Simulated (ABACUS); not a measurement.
# AlRh (Pm-3m) in ABACUS: notebook

The runs below take AlRh through single point, with PBE.

All numbers are computed with ABACUS 3.10.1; they aren't measurements. Logs are shortened: lines on timing, memory, paths and dates and some standing lists are left out, and cuts for length are marked.

### 1 The structure

The structure is cubic, space group Pm-3m (No. 221). Conventional cell: a = 2.977 Å, b = 2.977 Å, c = 2.977 Å, α = 90.00°, β = 90.00°, γ = 90.00°. Around Rh (site symmetry m-3m) lie 8 Al at 2.58 Å. Al (site symmetry m-3m) is surrounded by 8 Rh at 2.58 Å.

The cell comes from a database or a generator and needn't be the stable form of this composition.

### 2 Single point, PBE

The input, INPUT:

```
INPUT_PARAMETERS
suffix              AlRh
calculation         scf
basis_type          lcao
pseudo_dir          ./
orbital_dir         ./
symmetry            1
dft_functional      pbe
ecutwfc             100
pseudo_rcut         7
nspin               1
nbands              14
ks_solver           genelpa
smearing_method     fd
smearing_sigma      0.00367493
scf_thr             1e-07
scf_nmax            100
mixing_type         broyden
mixing_beta         0.7
cal_force           1
cal_stress          1
out_mul             1
out_chg             1
out_pot             2
out_elf             1
```

The input, STRU:

```
ATOMIC_SPECIES
Rh 102.9055 Rh.upf
Al 26.9815 Al.upf

NUMERICAL_ORBITAL
Rh_confined-atom_7au_2s1p1d.orb
Al_confined-atom_8au_1s1p.orb

LATTICE_CONSTANT
5.6263240530

LATTICE_VECTORS
1.0000000000 0.0000000000 0.0000000000
0.0000000000 1.0000000000 0.0000000000
0.0000000000 0.0000000000 1.0000000000

ATOMIC_POSITIONS
Cartesian

Rh
0.0
1
0.5000000000 0.5000000000 0.5000000000 1 1 1

Al
0.0
1
0.0000000000 0.0000000000 0.0000000000 1 1 1
```

The input, KPT:

```
K_POINTS
0
Gamma
6 6 6 0 0 0
```

Potentials or basis: PseudoDojo NC SR 0.4.1 PBE standard, SZ LCAO (the cutoffs set its grid).

On the command line:

```console
> OMP_NUM_THREADS=1 mpirun -np 4 abacus > log
```

running log:

```text
ABACUS v3.10.1

               Atomic-orbital Based Ab-initio Computation at UStc

 ------------------------------------------------------------------------------------

 READING GENERAL INFORMATION
                           global_out_dir = OUT.AlRh/
                           global_in_card = INPUT
                               pseudo_dir = ./
                              orbital_dir = ./
                                    DSIZE = 4
                                    GSIZE = 1

 READING UNITCELL INFORMATION
                                    ntype = 2
                  lattice constant (Bohr) = 5.62632
              lattice constant (Angstrom) = 2.97732

 READING ATOM TYPE 1
                               atom label = Rh
                      L=0, number of zeta = 2
                      L=1, number of zeta = 1
                      L=2, number of zeta = 1
             number of atom for this type = 1

 READING ATOM TYPE 2
                               atom label = Al
                      L=0, number of zeta = 1
                      L=1, number of zeta = 1
             number of atom for this type = 1

                        TOTAL ATOM NUMBER = 2
CARTESIAN COORDINATES ( UNIT =       5.626324053000 Bohr ).
    atom                   x                   y                   z     mag                  vx                  vy                  vz
tauc_Rh1            0.5000000000        0.5000000000        0.5000000000  0.0000        0.0000000000        0.0000000000        0.0000000000
tauc_Al1            0.0000000000        0.0000000000        0.0000000000  0.0000        0.0000000000        0.0000000000        0.0000000000

                          Volume (Bohr^3) = 178.104
                             Volume (A^3) = 26.3923

 Lattice vectors: (Cartesian coordinate: in unit of a_0)
                   +1                  +0                  +0
                   +0                  +1                  +0
                   +0                  +0                  +1
 Reciprocal vectors: (Cartesian coordinate: in unit of 2 pi/a_0)
                   +1                  -0                  +0
                   -0                  +1                  -0
                   +0                  -0                  +1
 The esolver type has been set to : ksdft_lcao

                PAO radial cut off (Bohr) = 7

 Read in pseudopotential file is Rh.upf
                     pseudopotential type = NC
          exchange-correlation functional = PBE
                 nonlocal core correction = 1
                        valence electrons = 17
                                     lmax = 2
                           number of zeta = 4
                     number of projectors = 6
                           L of projector = 0
[... 5 lines left out ...]
                PAO radial cut off (Bohr) = 7

 Read in pseudopotential file is Al.upf
                     pseudopotential type = NC
          exchange-correlation functional = PBE
                 nonlocal core correction = 1
                        valence electrons = 3
                                     lmax = 2
                           number of zeta = 2
                     number of projectors = 6
                           L of projector = 0
                           L of projector = 0
                           L of projector = 1
                           L of projector = 1
                           L of projector = 2
                           L of projector = 2
     initial pseudo atomic orbital number = 14

 SETUP THE ELECTRONS NUMBER
            electron number of element Rh = 17
      total electron number of element Rh = 17
            electron number of element Al = 3
      total electron number of element Al = 3
            AUTOSET number of electrons:  = 20
                           occupied bands = 10
                                   NLOCAL = 14
                                   NBANDS = 14
                                   NBANDS = 14
                                   NLOCAL = 14

%%%%%%%%%%%%%%%%%%%%%%%%%%%%%%%%%%%%%%%%%%%%%%%%%%%%%%%%%%%%%%%%%%%%%%%%%%%%%%%%%%%%%%%%%%%%%%%%%%%%%%%%%%
 Warning: the number of valence electrons in pseudopotential > 9 for Rh: [Kr] 4d8 5s1
 Pseudopotentials with additional electrons can yield (more) accurate outcomes, but may be less efficient.
 If you're confident that your chosen pseudopotential is appropriate, you can safely ignore this warning.
%%%%%%%%%%%%%%%%%%%%%%%%%%%%%%%%%%%%%%%%%%%%%%%%%%%%%%%%%%%%%%%%%%%%%%%%%%%%%%%%%%%%%%%%%%%%%%%%%%%%%%%%%%

[... 76 lines left out ...]
                               nkstot_ibz = 20
K-POINTS REDUCTION ACCORDING TO SYMMETRY
     IBZ    DIRECT_X    DIRECT_Y    DIRECT_Z  WEIGHT  ibz2bz
       1  0.00000000  0.00000000  0.00000000  0.0046       0
       2  0.16666667  0.00000000  0.00000000  0.0278       1
       3  0.33333333  0.00000000  0.00000000  0.0278       2
       4  0.50000000  0.00000000  0.00000000  0.0139       3
       5  0.16666667  0.16666667  0.00000000  0.0556       7
       6  0.33333333  0.16666667  0.00000000  0.1111       8
[... 12 lines left out ...]
      19  0.50000000  0.50000000  0.33333333  0.0278      93
      20  0.50000000  0.50000000  0.50000000  0.0046     129

                               nkstot now = 20
[... K-POINTS DIRECT COORDINATES: 20 rows ...]

           k-point number in this process = 20
       minimum distributed K point number = 20
[... stars of the k points ...]

[... K-POINTS CARTESIAN COORDINATES: 20 rows ...]

[... K-POINTS DIRECT COORDINATES: 20 rows ...]

 SETUP PLANE WAVES FOR WAVE FUNCTIONS
     energy cutoff for wavefunc (unit:Ry) = 100
              fft grid for wave functions = [ 36, 36, 36 ]
                    number of plane waves = 3911
                         number of sticks = 293

 PARALLEL PW FOR WAVE FUNCTIONS
     PROC   COLUMNS(POT)             PW
        1             73            977
        2             73            977
        3             74            980
        4             73            977
 --------------- sum -------------------
        4            293           3911

 SET NONLOCAL PSEUDOPOTENTIAL PROJECTORS
 SET NONLOCAL PSEUDOPOTENTIAL PROJECTORS
 max number of nonlocal projetors among all species is 6

 -------------------------------------------
 SELF-CONSISTENT
 -------------------------------------------

 SETUP SEARCHING RADIUS FOR PROGRAM TO SEARCH ADJACENT ATOMS
                  longest orb rcut (Bohr) = 8
   longest nonlocal projector rcut (Bohr) = 1.78
                     search radius (Bohr) = 19.6
              searching radius is (Bohr)) = 19.6
         searching radius unit is (Bohr)) = 5.63
                         PeriodicBoundary = 1
                        Radius(unit:lat0) = 3.48
                                   glayer = [ 5, 5, 5 ]
                             glayer_minus = [ 4, 4, 4 ]

Find the coordinate range of the input atom(unit:lat0).
                                  min_tau = [ -4, -4, -4 ]
                                  max_tau = [ 4.5, 4.5, 4.5 ]
                                BoxNumber = [ 9, 9, 9 ]

 SETUP EXTENDED REAL SPACE GRID FOR GRID INTEGRATION
                          real space grid = [ 36, 36, 36 ]
                 big cell numbers in grid = [ 12, 12, 12 ]
             meshcell numbers in big cell = [ 3, 3, 3 ]
                        extended fft grid = [ 18, 18, 18 ]
                dimension of extened grid = [ 49, 49, 49 ]
                            UnitCellTotal = 125
              Atom number in sub-FFT-grid = 2
    Local orbitals number in sub-FFT-grid = 14
                                ParaV.nnr = 5761
                                 init_chg = atomic

 LCAO ALGORITHM --------------- ION=   1  ELEC=   1--------------------------------

 Density error is 0.0223041579148
----------------------------------------------------------
     Energy           Rydberg                 eV
----------------------------------------------------------
 E_KohnSham     -239.2107184143      -3254.6287931078
 E_Harris       -239.5210489238      -3258.8510563004
 E_Fermi        1.3487759195         18.3510378305
----------------------------------------------------------
[... 58 lines left out ...]
 Density error is 9.50418739004e-08
----------------------------------------------------------
     Energy           Rydberg                 eV
----------------------------------------------------------
 E_KohnSham     -239.2107936397      -3254.6298166024
 E_KS(sigma->0) -239.2106541855      -3254.6279192306
 E_Harris       -239.2108013741      -3254.6299218341
 E_band         -8.9896927034        -122.3110440347
 E_one_elec     -92.9988110245       -1265.3137371587
 E_Hartree      59.0730424971        803.7299761563
 E_xc           -40.4680543296       -550.5961258559
 E_Ewald        -164.8166918743      -2242.4461350004
 E_entropy(-TS) -0.0002789084        -0.0037947436
 E_descf        0.0000000000         0.0000000000
 E_exx          0.0000000000         0.0000000000
 E_Fermi        1.3387129350         18.2141239025
----------------------------------------------------------

 charge density convergence is achieved
 final etot is -3254.6298166 eV
 EFERMI = 18.214123902 eV
The vacuum level is 5.5207077649 eV

 STATE ENERGY(eV) AND OCCUPATIONS    NSPIN == 1
 1/20 kpoint (Cartesian) = 0.0000 0.0000 0.0000 (743 pws)
       1       -60.1162     0.00925926
       2       -28.1225     0.00925926
       3       -28.1225     0.00925926
       4       -28.1225     0.00925926
       5        6.66705     0.00925926
       6        13.2501     0.00925926
       7        13.2501     0.00925926
       8        16.6008     0.00925926
       9        16.6008     0.00925926
      10        16.6008     0.00925926
      11        23.1606    1.00524e-45
      12        23.1606    1.00524e-45
      13        23.1606    1.00524e-45
      14        41.3254        0.00000
[... 66 lines left out ...]
       1       -60.1051       0.222222
       2       -28.2397       0.222222
       3       -28.1505       0.222222
       4       -28.1065       0.222222
       5        8.99159       0.222222
       6        12.7333       0.222222
       7        13.8364       0.222222
       8        14.9482       0.222222
       9        15.2973       0.222222
      10        16.3482       0.222222
      11        19.0838    6.20182e-09
      12        24.6186    5.22573e-57
      13        27.5253    2.95839e-82
      14        36.7310        0.00000

[... levels at 14 further k points ...]

 correction force for each atom along direction 1 is -1.23417e-14
 correction force for each atom along direction 2 is -8.63127e-16
 correction force for each atom along direction 3 is -3.99874e-14
------------------------------------------------------------------------------------------
 TOTAL-FORCE (eV/Angstrom)
------------------------------------------------------------------------------------------
                       Rh1         0.0000000000         0.0000000000         0.0000000000
                       Al1         0.0000000000         0.0000000000         0.0000000000
------------------------------------------------------------------------------------------

----------------------------------------------------------------
 TOTAL-STRESS (KBAR)
----------------------------------------------------------------
       293.3841136826         0.0000000000         0.0000000000
         0.0000000000       293.3841136826        -0.0000000000
         0.0000000000        -0.0000000000       293.3841136826
----------------------------------------------------------------
 TOTAL-PRESSURE: 293.384114 KBAR

 --------------------------------------------
 !FINAL_ETOT_IS -3254.6298166023548220 eV
 --------------------------------------------
```

It took 1.7 s on 4 MPI ranks of Intel Xeon 6975P-C (Granite Rapids), shared host; peak memory 0.36 GiB.

These settings aren't checked as converged: the numbers below hold their error.

Results:

```yaml
Free_energy: -3254.6298 eV
Pressure: 29.3 GPa
Band_gap_on_the_k_mesh: none (metal or under the smearing width)
Mulliken_charges: Rh +0.16; Al -0.16 e
```

Caveat: the atomic orbitals were generated for these runs and aren't a published set; Mulliken charges move with the basis; the pressure on the cell as given is tens of GPa; the basis of atomic orbitals isn't converged, which shifts pressures, moduli and gaps.

### 3 Single point, PBE

INPUT, as its differences from that of step 2:

```diff
@@ -22,4 +22 @@
 out_mul             1
-out_chg             1
-out_pot             2
-out_elf             1
```

STRU, as its differences from that of step 2:

```diff
@@ -5,4 +5,4 @@
 NUMERICAL_ORBITAL
-Rh_confined-atom_7au_2s1p1d.orb
-Al_confined-atom_8au_1s1p.orb
+Rh_confined-atom_7au_3s2p2d1f.orb
+Al_confined-atom_8au_2s2p1d.orb
```

KPT is that of step 2.

Potentials or basis: PseudoDojo NC SR 0.4.1 PBE standard, DZP LCAO (the cutoffs set its grid).

On the command line:

```console
> OMP_NUM_THREADS=1 mpirun -np 4 abacus > log
```

Run time: 3.1 s. Hardware: 4 MPI ranks of Intel Xeon 6975P-C (Granite Rapids), shared host; peak memory 0.48 GiB.

Results (log left out):

```
Free energy            : -3256.6267 eV
Pressure               : 6.1 GPa
Band gap on the k mesh : none (metal or under the smearing width)
Mulliken charges       : Rh -0.32; Al +0.32 e
```

Levels at points of the mesh, in eV from the Fermi level:
```csv
k point,band 8,band 9,band 10,band 11,band 12,band 13
"(0.00, 0.00, 0.00)",-1.76,-1.76,-1.76,5.00,5.00,5.00
"(0.50, 0.00, 0.00)",-3.26,-3.26,-1.52,0.25,6.66,9.96
"(0.50, 0.50, 0.00)",-2.91,-2.62,-2.62,-0.57,3.55,4.31
"(0.50, 0.50, 0.50)",-0.50,-0.50,1.67,2.82,2.82,2.82
```

Caveat: the atomic orbitals were generated for these runs and aren't a published set; Mulliken charges move with the basis; the basis of atomic orbitals isn't converged, which shifts pressures, moduli and gaps.
